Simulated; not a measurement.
Input file:

```yaml
crystal:
  lattice:
    - [3.25, 0.0, 0.0]
    - [0.0, 3.25, 0.0]
    - [0.0, 0.0, 3.25]
  atoms:
    - { symbol: Zr, position: [0.4886246154, 0.5252061538, 0.5014369231] }
    - { symbol: Ru, position: [0.0, 0.0, 0.0] }
basis:
  ecutwfc: 420
kpoints:
  mp_grid: { grid: [12, 12, 12] }
hamiltonian:
  xc: pbesol
scf:
  occupations: { method: gaussian, width: 0.1 }
output:
  forces: true
  stress: true
  eigenvalues: true
```

Command:
```bash
dft run input.yaml --threads 1 --pin off --max-ram 1331MiB --backend cpu --events-out ev --progress --plain --runs-dir out
```

Method: DFT PBEsol, scalar-relativistic, plane waves, PAW.

From the run's log, abridged:

```
Pseudopotentials: kind: paw
Pseudopotential: Zr, paw, valence charge 12, recommended cutoff 420 eV (normal)
Pseudopotential: Ru, paw, valence charge 16, recommended cutoff 420 eV (normal)
Functional definition: PBEsol
Crystal: 2 atoms, lattice volume = 34.328 Å³
Basis set: ecut = 420 eV, 691 PW (Γ), exchange–correlation on 48×48×48 points (8 copies of the dense FFT grid, shifted against one another)
Bands: 18, of which v1, the nominal top of the filled ones, is band 14 counted from 1 (13 counted from 0)
Symmetry: 1 space group operations
Space group: P1 (ITA 1), of the structure as read, at distance tolerance 3.3e-5 Å
k-points: 868 of 1728 (time reversal used)
Initial density: superposition of atomic densities (neutral atoms: chi_scale 0, normalization atom), corrected by the library's trained network
Initial wavefunctions: pseudopotential atomic-orbital guess
Functional: x = pbesol(κ = 0.804, μ = 0.12345679), c = pbesol(β = 0.046)
SCF iter   1: F=—  HF=-9946.387337 eV  |F-HF|=—  |Δ(HF+E_count)|=         —  Δρ=6.55e-3  dr2=1.82e-2  ethr=1.77e-3  ⟨swp⟩=4.8  Hψ=63122  notcnv=0
SCF iter   2: F=—  HF=-9946.386147 eV  |F-HF|=—  |Δ(HF+E_count)|=   1.19e-3  Δρ=3.60e-3  dr2=5.92e-3  ethr=6.48e-5  ⟨swp⟩=1.6  Hψ=23101  notcnv=0
SCF iter   3: F=—  HF=-9946.385440 eV  |F-HF|=—  |Δ(HF+E_count)|=   7.07e-4  Δρ=4.24e-4  dr2=6.49e-5  ethr=2.11e-5  ⟨swp⟩=2.0  Hψ=17429  notcnv=0
SCF iter   4: F=—  HF=-9946.385435 eV  |F-HF|=—  |Δ(HF+E_count)|=   5.39e-6  Δρ=8.43e-5  dr2=1.23e-6  ethr=2.32e-7  ⟨swp⟩=2.0  Hψ=27229  notcnv=0
SCF iter   5: F=—  HF=-9946.385435 eV  |F-HF|=—  |Δ(HF+E_count)|=   7.23e-7  Δρ=2.19e-5  dr2=2.65e-7  ethr=4.39e-9  ⟨swp⟩=2.0  Hψ=27585  notcnv=0
SCF iter   6: F=-9946.385435 eV  HF=-9946.385435 eV  |F-HF|=7.97e-9  |Δ(HF+E_count)|=   7.92e-8  Δρ=4.91e-6  dr2=1.07e-8  ethr=3.57e-10  ⟨swp⟩=4.1  Hψ=51109  notcnv=0
SCF 1 converged in 6 iterations: F = -9946.385435 eV  dr2 = 1.07e-8
SCF converged after 6 iterations
Free energy (F): -9946.385435 eV
Harris-Foulkes:  -9946.385435 eV  (|F-HF|=7.97e-9)
Internal energy: -9946.381855 eV  (E = F + TS)
E sigma→0 (E₀):  -9946.383645 eV
Entropy (-TS):   -0.003581 eV (-1.790 meV/atom)
Fermi energy:    18.879833 eV
--- Per-component energies (eV) ---
  E_band       = -164.594415
  E_kinetic    = 850.785661
  E_local      = -2049.522698  (includes V_loc(G=0)·N_el)
  E_nonlocal   = 426.601283
  E_hartree    = 671.566674
  E_xc         = -351.098239
  E_vxc        = -430.522372  (∫ρ·V_xc dr)
  E_paw        = -6300.082218  (= ΣΔE_a)
  E_vpaw       = -305.068864  (= ΣTr[D̂ρ^β])
  E_aug_tail   = -0.000176  (compensation charges beyond the density's cutoff)
  E_ewald      = -3195.051158
  E_core_change = 0.419016  (= ΣΔE_core)
  E_smearing   = -0.003581  (= −TS)
--- Forces (eV/Å), atoms counted from 1 ---
  atom   1  Zr     0.21761594    -0.47900148    -0.02754695
  atom   2  Ru    -0.21756040     0.47883965     0.02753962
--- Stress (GPa, compression-positive) ---
       -2.745611      -0.127336      -0.007470
       -0.127336      -2.877247       0.016191
       -0.007470       0.016191      -2.709103
  P = ⅓ Tr σ = -2.7773 GPa (-27.773 kbar)
--- Band table (eV; the first three rows and the last of 868) ---
  k-point 0: bands = ["-53.6595", "-29.9160", "-23.6707", "-23.6701", "-23.6672", "-7.7806", "-7.7787", "-7.7784", "12.0472", "13.9595", "13.9885", "17.1796", "17.2180", "17.2190", "20.5504", "20.6231", "23.6704", "23.6718"]
  k-point 1: bands = ["-53.6591", "-29.9141", "-23.6743", "-23.6699", "-23.6665", "-7.8150", "-7.7794", "-7.7776", "12.1940", "14.0470", "14.0838", "17.1641", "17.2037", "17.2582", "20.3903", "20.6723", "23.2204", "23.2456"]
  k-point 2: bands = ["-53.6582", "-29.9087", "-23.6851", "-23.6681", "-23.6647", "-7.9136", "-7.7763", "-7.7745", "12.6169", "14.2461", "14.4038", "17.1312", "17.1698", "17.3660", "19.9309", "20.8159", "22.3042", "22.3349"]
  k-point 867: bands = ["-53.6446", "-29.7927", "-23.7353", "-23.7346", "-23.7315", "-8.1889", "-8.1868", "-8.1865", "16.1267", "16.1288", "16.1387", "16.8932", "16.9124", "16.9175", "18.9169", "18.9191", "24.0906", "24.0929"]
```

The run converged.

The PBEsol single point behind this (2 atoms in its input) took 68 s on one thread (processor not recorded). The program was a development build.
